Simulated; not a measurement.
# NbN: response to strain

NbN is deformed so: zz strain of -1 %. What stress and forces result, by LAPW, PAW and all-electron datasets made for the crystal?

Program: an electronic-structure code. Level of theory: DFT LDA, scalar-relativistic. These are calculated values, not measurements.

**1. The structure to begin with**

It takes space group Fm-3m (No. 225, cubic). Conventional cell: a = 4.389 Å, b = 4.389 Å, c = 4.389 Å, α = 90.00°, β = 90.00°, γ = 90.00°. Nb (site symmetry m-3m) has 6 N at 2.19 Å as nearest neighbours. N (site symmetry m-3m) is surrounded by 6 Nb at 2.19 Å.

Coordinates:

```
CELL_PARAMETERS angstrom
0.00000 2.19450 2.19450
2.19450 0.00000 2.19450
2.19450 2.19450 0.00000
ATOMIC_POSITIONS crystal
Nb 0.50000 0.50000 0.50000
N 0.00000 0.00000 0.00000
```

Atoms are numbered in the order of the input: Nb1, N2.

**2. The deformed structure**

Space group Fm-3m before, I4/mmm after.

**3. Full-potential LAPW**

input.yaml

```yaml
crystal:
  lattice:
    - [0.0, 2.1945, 2.172555]
    - [2.1945, 0.0, 2.172555]
    - [2.1945, 2.1945, 0.0]
  atoms:
    - { symbol: Nb, position: [0.5, 0.5, 0.5] }
    - { symbol: "N", position: [0.0, 0.0, 0.0] }
kpoints:
  mp_grid: { grid: [13, 13, 13] }
  band_path:
    path:
      - [0.0, 0.0, 0.0]
      - [0.0, 0.5, 0.5]
      - [0.25, 0.75, 0.5]
      - [0.0, 0.5, 0.0]
      - [0.0, 0.0, 0.0]
      - [0.5, 0.5, 0.0]
      - [0.3775380063, 0.6224619937, 0.0]
      - [-0.3775380063, 0.3775380063, 0.0]
      - [0.0, 0.0, 0.0]
    npoints: 5
scf:
  occupations: { method: fermi_dirac, width: 0.08 }
hamiltonian:
  xc: lda
  pseudopotentials: { kind: all_electron, lapw: { basis_error: 0.00025 } }
output:
  forces: true
  stress: true
  eigenvalues: true
```

The run is started by

```
> dft run input.yaml --threads 1 --pin off --max-ram 3072MiB --backend cpu --events-out ev --progress --plain --runs-dir out
```

Log, cut to the lines that bear on the results:

```text
LAPW: plane waves up to 9.875 Å⁻¹, error target 2.5e-4 eV per atom; small_component_spin mean_spin; N in spheres of 0.994 Å, 7 of its electrons in bands, Dirac shells []; Nb in spheres of 1.179 Å, 31 of its electrons in bands, Dirac shells []
[...]
Pseudopotentials: kind: all_electron
Pseudopotential: Nb, LAPW, valence charge 31, Koelling and Harmon's equation, gaussian nucleus
Pseudopotential: N, LAPW, valence charge 7, Koelling and Harmon's equation, gaussian nucleus
Functional definition: SPW92
[...]
Crystal: 2 atoms, lattice volume = 20.925 Å³
Basis set: ecut = 371.50634214624307 eV, 331 PW (Γ), exchange–correlation at level 2
Bands: 23, of which v1, the nominal top of the filled ones, is band 19 counted from 1 (18 counted from 0)
Symmetry: 16 space group operations
Space group: I4/mmm (ITA 139), of the structure as read, at distance tolerance 2.8e-5 Å
k-points: 196 of 2197
[...]
SCF iter   1: F=—  HF=-105322.030019 eV  |F-HF|=—  |Δ(HF+E_count)|=         —  Δρ=1.66e-1  dr2=7.08e0  ethr=1.86e-2  ⟨swp⟩=2.0  Hψ=54762  notcnv=0
[...]
the basis was enlarged: its passes take 270.6 KiB over the memory plan, 1 of 1 planned eigensolver slots
[...]
SCF iter   9: F=-105318.671017 eV  HF=-105318.671017 eV  |F-HF|=6.71e-9  |Δ(HF+E_count)|=   3.57e-7  Δρ=1.14e-5  dr2=2.16e-8  ethr=3.31e-9  ⟨swp⟩=2.0  Hψ=14804  notcnv=0
[...]
NSCF: frozen V_eff on 41 k-points
SCF converged after 9 iterations
Free energy (F): -105318.671017 eV
[...]
E sigma→0 (E₀):  -105318.662385 eV
Entropy (-TS):   -0.017264 eV (-8.632 meV/atom)
Fermi energy:    22.509569 eV
[...]
--- Forces (eV/Å), atoms counted from 1 ---
  atom   1  Nb     0.00000000     0.00000000     0.00000000
  atom   2  N     -0.00000000     0.00000000     0.00000000
[...]
--- Stress (GPa, compression-positive) ---
       -6.500014       0.000000       0.000000
        0.000000      -6.500014       0.000000
        0.000000       0.000000       0.037921
  P = ⅓ Tr σ = -4.3207 GPa (-43.207 kbar)
--- Band table (eV; the first three rows and the last of 196) ---
[...]
```

Wall time 27 s (1 thread of Intel Xeon 6975P-C (Granite Rapids), shared host); peak memory 0.8 GiB.

Read from it: pressure -4.32 GPa; no gap.

**4. PAW on the default files**

input.yaml

```yaml
crystal:
  lattice:
    - [0.0, 2.1945, 2.172555]
    - [2.1945, 0.0, 2.172555]
    - [2.1945, 2.1945, 0.0]
  atoms:
    - { symbol: Nb, position: [0.5, 0.5, 0.5] }
    - { symbol: "N", position: [0.0, 0.0, 0.0] }
kpoints:
  mp_grid: { grid: [13, 13, 13] }
scf:
  occupations: { method: fermi_dirac, width: 0.08 }
hamiltonian:
  xc: lda
  pseudopotentials: { kind: paw }
output:
  forces: true
  stress: true
  eigenvalues: true
  efg: { contact_densities: true }
```

The run is started by

```
> dft run input.yaml --threads 1 --pin off --max-ram 3072MiB --backend cpu --events-out ev --progress --plain --runs-dir out
```

Log, cut to the lines that bear on the results:

```text
Nb: output.efg is read without spin–orbit coupling, which moves field gradients at and beside such atoms by some per cent and up to a factor of two; PAW files take it under magnetization.noncollinear and magnetization.spin_orbit
[...]
Pseudopotentials: kind: paw
Pseudopotential: Nb, paw, valence charge 13, recommended cutoff 420 eV (normal)
Pseudopotential: N, paw, valence charge 5, recommended cutoff 420 eV (normal)
Functional definition: SPW92
[...]
Crystal: 2 atoms, lattice volume = 20.925 Å³
Basis set: ecut = 420 eV, 411 PW (Γ)
Bands: 13, of which v1, the nominal top of the filled ones, is band 9 counted from 1 (8 counted from 0)
Symmetry: 16 space group operations
Space group: I4/mmm (ITA 139), of the structure as read, at distance tolerance 2.8e-5 Å
k-points: 196 of 2197
[...]
  atom   1  Nb     0.00000000     0.00000000    -0.00000000
  atom   2  N      0.00000000     0.00000000     0.00000000
[...]
--- Stress (GPa, compression-positive) ---
       -6.476040       0.000000       0.000000
        0.000000      -6.476040       0.000000
        0.000000       0.000000       0.057039
  P = ⅓ Tr σ = -4.2983 GPa (-42.983 kbar)
--- PAW observables at the nuclei: V_zz in 10²¹ V/m², potentials from the cell's mean, atoms counted from 1 ---
  atom   1  Nb V_zz =    -1.906354   η = 0.0000   by run symmetry: allowed
            electrostatic potential = -6146.154902 V   contact ρ = 538565.197927 e/Å³
  atom   2  N  V_zz =    -0.354086   η = 0.0000   by run symmetry: allowed
            electrostatic potential = -526.380995 V   contact ρ = 1390.676339 e/Å³
--- Band table (eV; the first three rows and the last of 196) ---
  k-point 0: bands = ["-35.6230", "-11.3283", "-11.3257", "-11.3257", "3.0931", "17.2074", "17.2074", "17.2579", "18.4957", "18.4957", "18.6099", "20.3563", "20.4695", "24.0416", "29.9615", "43.4223", "43.6697"]
[...]
```

It took 2.8 s on 1 thread of Intel Xeon 6975P-C (Granite Rapids), shared host; peak memory 0.44 GiB.

Read from it: pressure -4.30 GPa; no gap; Vzz Nb1 -1.91 (η = 0.00), N2 -0.35 (η = 0.00) (10²¹ V/m²).

**5. All-electron PAW on datasets made for the crystal**

Changes to input.yaml since step 4:

```diff
@@ -14,3 +14,3 @@
   xc: lda
-  pseudopotentials: { kind: paw }
+  pseudopotentials: { kind: all_electron, datasets: crystal }
 output:
```

The run is started by

```
> dft run input.yaml --threads 1 --pin off --max-ram 3072MiB --backend cpu --events-out ev --progress --plain --runs-dir out
```

Log, cut to the lines that bear on the results:

```text
[...]
band count auto-derived: 15 (N_el = 18.0; filled up to band 9; 13 by the electrons, moments and atoms)
Nb: output.efg is read without spin–orbit coupling, which moves field gradients at and beside such atoms by some per cent and up to a factor of two; PAW files take it under magnetization.noncollinear and magnetization.spin_orbit
[...]
Pseudopotentials: kind: all_electron
Pseudopotential: Nb, paw, valence charge 13, recommended cutoff 360 eV (normal), Koelling and Harmon's equation, gaussian nucleus
Pseudopotential: N, paw, valence charge 5, recommended cutoff 360 eV (normal), Koelling and Harmon's equation, gaussian nucleus
Functional definition: SPW92
[...]
Crystal: 2 atoms, lattice volume = 20.925 Å³
Basis set: ecut = 360 eV, 331 PW (Γ)
Bands: 15, of which v1, the nominal top of the filled ones, is band 9 counted from 1 (8 counted from 0)
Symmetry: 16 space group operations
[...]
--- Forces (eV/Å), atoms counted from 1 ---
  atom   1  Nb     0.00000000     0.00000000     0.00000000
  atom   2  N      0.00000000     0.00000000     0.00000000
[...]
--- Stress (GPa, compression-positive) ---
       -6.498963       0.000000       0.000000
        0.000000      -6.498963       0.000000
        0.000000       0.000000       0.038626
  P = ⅓ Tr σ = -4.3198 GPa (-43.198 kbar)
--- PAW observables at the nuclei: V_zz in 10²¹ V/m², potentials from the cell's mean, atoms counted from 1 ---
  atom   1  Nb V_zz =    -1.975487   η = 0.0000   by run symmetry: allowed
            electrostatic potential = -6142.079153 V   contact ρ = 538614.205627 e/Å³
  atom   2  N  V_zz =    -0.352822   η = 0.0000   by run symmetry: allowed
            electrostatic potential = -524.312158 V   contact ρ = 1390.932876 e/Å³
--- Band table (eV; the first three rows and the last of 196) ---
  k-point 0: bands = ["-33.7090", "-9.4092", "-9.4067", "-9.4067", "5.0044", "19.1148", "19.1148", "19.1655", "20.4018", "20.4018", "20.5163", "22.2606", "22.3737", "25.9582"]
[...]
```

Wall time 8.8 s (1 thread of Intel Xeon 6975P-C (Granite Rapids), shared host); peak memory 0.58 GiB.

In short: pressure -4.32 GPa; no gap; Vzz Nb1 -1.98 (η = 0.00), N2 -0.35 (η = 0.00) (10²¹ V/m²).

**6. Side by side**

Stress (GPa, compression positive):

| method | xx | yy | zz | yz | xz | xy |
| --- | --- | --- | --- | --- | --- | --- |
| LAPW | -6.50 | -6.50 | 0.04 | 0.00 | 0.00 | 0.00 |
| PAW | -6.48 | -6.48 | 0.06 | 0.00 | 0.00 | 0.00 |
| crystal datasets | -6.50 | -6.50 | 0.04 | 0.00 | 0.00 | 0.00 |

| method | pressure (GPa) | Vzz Nb1 (10²¹ V/m²) | Vzz N2 (10²¹ V/m²) | SCF cycles, all passes |
| --- | --- | --- | --- | --- |
| LAPW | -4.32 | – | – | 9 |
| PAW | -4.30 | -1.91 | -0.35 | 6 |
| crystal datasets | -4.32 | -1.98 | -0.35 | 8 |

**7. Results**

```
                                 quantity                                              value
                                 pressure  LAPW -4.32, PAW -4.30, crystal datasets -4.32 GPa
largest shear or deviatoric stress (LAPW)                                           4.36 GPa
```

In words: The largest part of the stress beyond the pressure is 4.36 GPa in size, in the zz component; the atoms are carried along and not relaxed. No run of the undeformed cell stands beside it, so the pressure holds what the given cell had before the change. PAW: stress within 0.02 GPa of LAPW. Crystal datasets: stress within 0.01 GPa of LAPW.
